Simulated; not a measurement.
How the vibrations of Li₃Au change with volume

Method: DFT PBEsol, scalar-relativistic, plane waves, PAW. Cutoff 420 eV, 12×12×12 k-points (Γ-centred), Fermi-Dirac smearing of 0.15 eV. No spin polarisation. Phonons by linear response, acoustic sum rule imposed.

Relaxed structure:
```
Li Au
1.0
     0.00000    3.11054    3.11054
     3.11054    0.00000    3.11054
     3.11054    3.11054    0.00000
Li Au
3 1
Cartesian
  1.5553 1.5553 1.5553
  4.6658 4.6658 4.6658
  3.1105 3.1105 3.1105
  0.0000 0.0000 0.0000
```

In a metal, frequencies depend on the k mesh and the smearing, soft modes most. Spin–orbit coupling is left out, which can shift energies with elements as heavy as these.

Cells at 0.98 and 1.02 times the equilibrium volume were relaxed in shape and atoms as far as symmetry leaves them free; γ = −d ln ν / d ln V, modes matched by rank.

(1) Give the optical frequencies at Γ (cm⁻¹) at the three volumes and the mode Grüneisen parameters.

(2) What pressures hold the two strained cells, and what bulk modulus follows?

Answers

(1)
| 0.98 V | V | 1.02 V | γ | degeneracy |
| --- | --- | --- | --- | --- |
| 182 | 174 | 165 | 2.45 | 3 |
| 383 | 374 | 365 | 1.24 | 3 |
| 383 | 376 | 368 | 0.99 | 3 |

(2) 0.77 GPa at 0.98 V and -0.70 GPa at 1.02 V, so B = −dP/d ln V ≈ 37 GPa.

Wall-clock times, where recorded: PBEsol single point (2 runs, 4 atoms), 3.9 to 6.1 s each; PBEsol cell relaxation (4 atoms), 21 s; PBEsol phonon run (3 runs), 67 s to 1.9 min each. They ran on one thread of Arm Neoverse N1 or Arm Neoverse V1. The times give a sense of scale, and aren't a controlled comparison. The hosts were shared with other jobs. The program was a development build.
